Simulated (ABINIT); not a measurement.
Runs of ABINIT 10.8.3 (patched build) on In2Au. Symmetry: Fm-3m, No. 225, cubic system. Conventional cell: a = 6.502 Å, b = 6.502 Å, c = 6.502 Å, α = 90.00°, β = 90.00°, γ = 90.00°. Au (site symmetry m-3m) is surrounded by 8 In at 2.82 Å. Around In (site symmetry -43m) lie 4 Au at 2.82 Å. 

```tsv
task	level	potentials or basis	k mesh	cutoff (eV)	fine-grid cutoff	mesh quality	gap on the mesh (eV)	pressure (GPa)
band structure	LDA	JTH PAW LDA v2.0	7 × 7 × 7	680	1278.94 eV	not flagged	none	-1.1
single point	PBEsol	PseudoDojo NC SR PBEsol v0.4.1 standard	7 × 7 × 7	1034	-	not flagged	none	(a)
band structure	LDA-PZ	JTH PAW LDA v2.0	7 × 7 × 7	680	1278.94 eV	not flagged	none	-1.1
single point	LDA	JTH PAW LDA v2.0	6 × 6 × 6	680	1278.94 eV	not flagged	none	-1.1
single point	LDA	JTH PAW LDA v2.0	3 × 3 × 3	680	1278.94 eV	coarse	none	-2.3
```

Alike in all rows: no spin polarisation; cell as given; smearing fermi-dirac 0.05 eV.

Estimate the missing entries.

(a) 1.6.

Caveats: some runs use coarse meshes.

A k mesh can miss the band edges, and the runs leave out spin-orbit coupling on Au, In.

A gap of «none» marks a metal or a gap under the smearing width.

Not every run made on this cell is shown here.

Wall-clock times with 3 atoms in the input: LDA single point (2 runs), 28 to 70 s each; PBEsol single point, 2.5 min; LDA-PZ band structure, 6.8 min; LDA band structure, 7.8 min. They ran on one thread of various Arm Neoverse and Intel Xeon processors. The times give a sense of scale, and aren't a controlled comparison. The hosts were shared, so the times are rough.
